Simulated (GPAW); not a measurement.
# CsCdF3 (Pm-3m) in GPAW: reference runs

Reference runs on CsCdF3: the cell as given.

All numbers are computed with GPAW 26.7.0; they aren't measurements. Logs are shortened: lines on timing, memory, paths and dates and some standing lists are left out, and cuts for length are marked. The log counts tension as positive stress, the text compression.

### Step 1. Starting point

The structure is cubic, space group Pm-3m (No. 221). Conventional cell: a = 4.487 Å, b = 4.487 Å, c = 4.487 Å, α = 90.00°, β = 90.00°, γ = 90.00°. Around Cs (site symmetry m-3m) lie 12 F at 3.17 Å. Cd (site symmetry m-3m) has 6 F at 2.24 Å as nearest neighbours. F (site symmetry 4/mmm) is surrounded by 2 Cd at 2.24 Å.

The cell is a database's computed one.

### Step 2. Single point, PBE

Contents of run.py:

```python
from ase import Atoms
from ase.dft.bandgap import bandgap
from ase.io import write
from ase.units import Bohr, GPa
from gpaw import GPAW, PW
from gpaw.elf import elf_from_dft_calculation

atoms = Atoms(['Cs', 'Cd', 'F', 'F', 'F'],
              cell=[[4.48681068, 0.0, 0.0],
                    [0.0, 4.48681068, 0.0],
                    [0.0, 0.0, 4.48681068]],
              scaled_positions=[[0.0, 0.0, 0.0],
                                [0.5, 0.5, 0.5],
                                [0.5, 0.5, 0.0],
                                [0.5, 0.0, 0.5],
                                [0.0, 0.5, 0.5]],
              pbc=True)

calc = GPAW(mode=PW(800),
            xc='PBE',
            kpts={'size': (6, 6, 6), 'gamma': True},
            occupations={'name': 'fermi-dirac', 'width': 0.05},
            nbands=36,
            convergence={'density': 1e-05, 'energy': 1e-05},
            maxiter=150,
            txt='gpaw.txt')
atoms.calc = calc
energy = atoms.get_potential_energy()
forces = atoms.get_forces()
stress = atoms.get_stress()
calc.write('gs.gpw')
write('result.traj', atoms)
print(f'Energy: {energy:.6f} eV')
print('Forces (eV/A):')
print(forces.round(4))
print('Stress (GPa):', (stress / GPa).round(3))
print('Fermi level:', round(calc.get_fermi_level(), 4), 'eV')
print(f'Gap: {bandgap(calc)[0]:.4f} eV, direct: {bandgap(calc, direct=True)[0]:.4f} eV')

# fields on the real-space grid
write('density.cube', atoms, data=calc.get_pseudo_density() * Bohr**3)
write('potential.cube', atoms, data=calc.get_electrostatic_potential())
write('elf.cube', atoms, data=elf_from_dft_calculation(calc).data)
```

Potentials or basis: GPAW PAW data sets (gpaw-data 1.2.1), pw.

Command:

```bash
$ OMP_NUM_THREADS=1 python run.py
```

gpaw.txt:

```text
__  _  _
 | _ |_)|_||  |
 |__||  | ||/\| - 26.7.0

Input parameters:
  mode=PW(ecut=800.0),
  convergence={'density': 1e-05, 'energy': 1e-05},
  kpts=MonkhorstPack(size=(6, 6, 6), gamma=True),
  maxiter=150,
  nbands=36,
  occupations=Occupations(name='fermi-dirac', width=0.05),
  xc=XC(name='PBE')

Diagonalizing LCAO Hamiltonian
Converting LCAO to pw mode
    .----------.
   /|          |
  / |          |
 *  |          |
 |  |          |
 |F |   Cd     |
 |  .-F--------.
 | /          /
 |/     F    /
 Cs---------*

Atoms  # Å, Bohr magnetons
|   | symbol |        x |        y |        z |    initial magnetic moments |
|---|--------|----------|----------|----------|-----------------------------|
| 0 |     Cs | 0.000000 | 0.000000 | 0.000000 | ( 0.0000,  0.0000,  0.0000) |
| 1 |     Cd | 2.243405 | 2.243405 | 2.243405 | ( 0.0000,  0.0000,  0.0000) |
| 2 |      F | 2.243405 | 2.243405 | 0.000000 | ( 0.0000,  0.0000,  0.0000) |
| 3 |      F | 2.243405 | 0.000000 | 2.243405 | ( 0.0000,  0.0000,  0.0000) |
| 4 |      F | 0.000000 | 2.243405 | 2.243405 | ( 0.0000,  0.0000,  0.0000) |

Unit cell  # Å
| periodic |        x |        y |        z |  lengths |    angles |
|----------|----------|----------|----------|----------|-----------|
|      yes | 4.486811 | 0.000000 | 0.000000 | 4.486811 | 90.000000 |
|      yes | 0.000000 | 4.486811 | 0.000000 | 4.486811 | 90.000000 |
|      yes | 0.000000 | 0.000000 | 4.486811 | 4.486811 | 90.000000 |

Number of symmetries: 48
Symmetry operations  # r_c * U_cc + t_c -> r_c
|    | kind |            matrix            |
|----|------|------------------------------|
|  0 |  E   |  1, 0, 0,  0, 1, 0,  0, 0, 1 |
|  1 |  σ   |  1, 0, 0,  0, 1, 0,  0, 0,-1 |
|  2 |  σ   |  1, 0, 0,  0, 0, 1,  0, 1, 0 |
|  3 |  C4  |  1, 0, 0,  0, 0, 1,  0,-1, 0 |
|  4 |  C4  |  1, 0, 0,  0, 0,-1,  0, 1, 0 |
|  5 |  σ   |  1, 0, 0,  0, 0,-1,  0,-1, 0 |
|  6 |  σ   |  1, 0, 0,  0,-1, 0,  0, 0, 1 |
|  7 |  C2  |  1, 0, 0,  0,-1, 0,  0, 0,-1 |
|  8 |  σ   |  0, 1, 0,  1, 0, 0,  0, 0, 1 |
|  9 |  C2  |  0, 1, 0,  1, 0, 0,  0, 0,-1 |
| 10 |  C3  |  0, 1, 0,  0, 0, 1,  1, 0, 0 |
| 11 |  S6  |  0, 1, 0,  0, 0, 1, -1, 0, 0 |
| 12 |  S6  |  0, 1, 0,  0, 0,-1,  1, 0, 0 |
| 13 |  C3  |  0, 1, 0,  0, 0,-1, -1, 0, 0 |
| 14 |  C4  |  0, 1, 0, -1, 0, 0,  0, 0, 1 |
| 15 |  S4  |  0, 1, 0, -1, 0, 0,  0, 0,-1 |
| 16 |  C3  |  0, 0, 1,  1, 0, 0,  0, 1, 0 |
| 17 |  S6  |  0, 0, 1,  1, 0, 0,  0,-1, 0 |
| 18 |  σ   |  0, 0, 1,  0, 1, 0,  1, 0, 0 |
| 19 |  C4  |  0, 0, 1,  0, 1, 0, -1, 0, 0 |
| 20 |  C2  |  0, 0, 1,  0,-1, 0,  1, 0, 0 |
| 21 |  S4  |  0, 0, 1,  0,-1, 0, -1, 0, 0 |
| 22 |  S6  |  0, 0, 1, -1, 0, 0,  0, 1, 0 |
| 23 |  C3  |  0, 0, 1, -1, 0, 0,  0,-1, 0 |
| 24 |  S6  |  0, 0,-1,  1, 0, 0,  0, 1, 0 |
| 25 |  C3  |  0, 0,-1,  1, 0, 0,  0,-1, 0 |
| 26 |  C4  |  0, 0,-1,  0, 1, 0,  1, 0, 0 |
| 27 |  σ   |  0, 0,-1,  0, 1, 0, -1, 0, 0 |
| 28 |  S4  |  0, 0,-1,  0,-1, 0,  1, 0, 0 |
| 29 |  C2  |  0, 0,-1,  0,-1, 0, -1, 0, 0 |
| 30 |  C3  |  0, 0,-1, -1, 0, 0,  0, 1, 0 |
| 31 |  S6  |  0, 0,-1, -1, 0, 0,  0,-1, 0 |
| 32 |  C4  |  0,-1, 0,  1, 0, 0,  0, 0, 1 |
| 33 |  S4  |  0,-1, 0,  1, 0, 0,  0, 0,-1 |
| 34 |  S6  |  0,-1, 0,  0, 0, 1,  1, 0, 0 |
| 35 |  C3  |  0,-1, 0,  0, 0, 1, -1, 0, 0 |
| 36 |  C3  |  0,-1, 0,  0, 0,-1,  1, 0, 0 |
| 37 |  S6  |  0,-1, 0,  0, 0,-1, -1, 0, 0 |
| 38 |  σ   |  0,-1, 0, -1, 0, 0,  0, 0, 1 |
| 39 |  C2  |  0,-1, 0, -1, 0, 0,  0, 0,-1 |
| 40 |  σ   | -1, 0, 0,  0, 1, 0,  0, 0, 1 |
| 41 |  C2  | -1, 0, 0,  0, 1, 0,  0, 0,-1 |
| 42 |  C2  | -1, 0, 0,  0, 0, 1,  0, 1, 0 |
| 43 |  S4  | -1, 0, 0,  0, 0, 1,  0,-1, 0 |
| 44 |  S4  | -1, 0, 0,  0, 0,-1,  0, 1, 0 |
[... 99 lines left out ...]

  F:
    name:    Fluorine
    Z:       9.0
    valence: 7
    core:    2
    charge:  0.0  # [|e|]
    compensation charges:
      type: gauss
      rc: 0.20  # [Å]
      lmax: 2
    cutoffs:
      filter: 1.14  # [Å]
      core: 0.74  # [Å]
    projectors
    | kind |    occ | energy [eV] | rcut [Å] |
    |------|--------|-------------|----------|
    |   2s |  2.000 |     -29.898 |    0.635 |
    |   2p |  5.000 |     -11.110 |    0.635 |
    |    s |        |      -2.687 |    0.635 |
    |    p |        |      16.102 |    0.635 |
    |    d |        |       0.000 |    0.635 |

    Using partial waves for F as LCAO basis

Reference energy: -372115.437178  # eV

eigensolver:
  PPCG
  Converge bands: occupied
  niter=2

density mixing:
  MSR1-Mixer
  Pratt-step length: 0.05
  Maximum mixing coefficient: 0.75
  Old densities: 10
  SVD Regularization: 0.005
  Good broyden scale: 1.0
  Trust region scale: 1.0
  Backstep threshold: 4.0
  History deletion threshold: 6.0
  Fourier metric: weight=20.0, sigma=0.015

occupation numbers:
  Fermi-Dirac:
    width: 0.0500  # eV

poisson solver:
  ecut: 6400.0  # eV

xc functional:
  name: PBE with 2 nearest neighbor stencil

convergence criteria:
[... 6 lines left out ...]
|iter     | |      energy | eigst |  dens |
|---------|-|-------------|-------|-------|
|iter:   1| |  -21.306749 | -0.33 |       |
|iter:   2| |  -20.820586 | -1.93 | -1.12 |
|iter:   3| |  -19.377607 | -0.71 | -1.17 |
|iter:   4| |  -19.340929 | -3.02 | -1.57 |
|iter:   5| |  -19.335942 | -3.19 | -1.85 |
|iter:   6| |  -19.336232 | -4.78 | -2.82 |
|iter:   7| |  -19.336326c| -5.76 | -3.17 |
|iter:   8| |  -19.336328c| -7.06 | -4.03 |
|iter:   9| |  -19.336329c| -7.76c| -4.81 |
|iter:  10| |  -19.336329c| -8.00c| -5.20c|

Converged in 10 steps
Energy contributions relative to reference atoms: (reference = -372115.437178)

Energy contributions:
  Kinetic:          48.087048
  Coulomb:         -43.010534
  Zero:              0.157528
  External:          0.000000
  Xc:              -24.570370
  Entropy:          -0.000000
  Spinorbit:         0.000000
  ----------------------------
  Free energy:     -19.336329
  Extrapolated:    -19.336329

dipole moment: (-38.638352, -38.638352, -38.638352)  # |e|*Ang

Fermi level: 3.822
Eigenvalues  # (at kpt = [0.000, 0.000, 0.000])
| band index |      eig [eV] | occ [0-2] |
|------------|---------------|-----------|
|          0 |       -18.198 |     2.000 |
|        ... |               |           |
|         13 |        -0.328 |     2.000 |
|         14 |        -0.328 |     2.000 |
|         15 |         0.918 |     2.000 |
|         16 |         0.918 |     2.000 |
|         17 |         0.918 |     2.000 |
|         18 |         1.251 |     2.000 |
[... 8 lines left out ...]
|         27 |        12.677 |     0.000 |
|         28 |        14.881 |     0.000 |
|        ... |               |           |
|         35 |        21.291 |     0.000 |

Gap: 3.315 eV
Transition (v -> c):
  (s=0, k=19, n=20, [0.50, 0.50, 0.50]) -> (s=0, k=0, n=21, [0.00, 0.00, 0.00])
Direct/indirect transitions are different
Direct gap: 4.472 eV
Transition at: (s=0, k=0, n=20, [0.00, 0.00, 0.00])

Forces  # eV/Ang
|        x |       y |       z |
|----------|---------|---------|
| -0.00000 | 0.00000 | 0.00000 |  # Cs   0
|  0.00000 | 0.00000 | 0.00000 |  # Cd   1
|  0.00000 | 0.00000 | 0.00000 |  # F    2
|  0.00000 | 0.00000 | 0.00000 |  # F    3
| -0.00000 | 0.00000 | 0.00000 |  # F    4

Stress tensor  # eV/Ang^3
|         x |         y |         z |
|-----------|-----------|-----------|
| -0.009567 |  0.000000 |  0.000000 |
|  0.000000 | -0.009567 |  0.000000 |
|  0.000000 |  0.000000 | -0.009567 |

# Writing to gs.gpw (mode='')
```

stdout:

```text
Energy: -19.336329 eV
Forces (eV/A):
[[-0.  0.  0.]
 [ 0.  0.  0.]
 [ 0.  0.  0.]
 [ 0.  0.  0.]
 [-0.  0.  0.]]
Stress (GPa): [-1.533 -1.533 -1.533  0.     0.     0.   ]
Fermi level: 3.8221 eV
Gap: 3.3151 eV, direct: 4.4721 eV
```

Run time: 55 s. Hardware: 1 thread of Arm Neoverse V2, shared host; peak memory 0.25 GiB.

What came out:

```
Free energy            : -19.3363 eV
Pressure               : 1.5 GPa
Band gap on the k mesh : 3.32 eV, indirect (least direct gap 4.47 eV)
```

Levels at points of the mesh, in eV from the valence-band top:
```tsv
k point	band 18	band 19	band 20	band 21	band 22	band 23	band 24	band 25
(0.00, 0.00, 0.00)	-1.49	-1.16	-1.16	-1.16	3.32	7.52	7.52	9.84
(0.50, 0.00, 0.00)	-1.51	-1.51	-1.18	-1.18	5.73	7.53	8.35	9.72
(0.50, 0.50, 0.00)	-1.30	-1.30	-1.11	0.00	6.47	9.01	9.67	9.67
(0.50, 0.50, 0.50)	-1.06	-1.06	0.00	0.00	7.18	7.18	7.18	8.34
```

Caveat: spin-orbit coupling is left out, which moves the levels of the heavy elements.
